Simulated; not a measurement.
Input and command of a calculation (plane waves; scalar-relativistic PAW potentials unless the input names others):

```yaml
crystal:
  lattice:
    - [3.5386735306, 0.0, 0.0]
    - [-1.7693367653, 3.0645811732, 0.0]
    - [0.0, 0.0, 4.0526999834]
  atoms:
    - { symbol: Mg, position: [0.6666666667, 0.3333333333, 0.75] }
    - { symbol: Mg, position: [0.3333333333, 0.6666666667, 0.25] }
    - { symbol: O, position: [0.6666666667, 0.3333333333, 0.25] }
    - { symbol: O, position: [0.3333333333, 0.6666666667, 0.75] }
basis:
  ecutwfc: 420
kpoints:
  mp_grid: { grid: [6, 6, 6], kspacing: 0.3 }
hamiltonian:
  xc: pbe
scf:
  occupations: { method: gaussian, width: 0.05 }
  max_iter: 60
output:
  forces: true
  eigenvalues: true
  stress: true
```

```bash
dft run input.yaml --threads 1 --pin off --max-ram 2560MiB --backend cpu --events-out ev --progress --plain --runs-dir out
```

Task: What will the program do with this input?

Result: The program refuses it, because of a mesh typed together with a spacing (kpoints.mp_grid.kspacing: not typed → 0.3). Without that key it is accepted.

Abridged log:
```
Error: invalid value for `kpoints.mp_grid.kspacing`: mutually exclusive with `grid` — set one or the other
```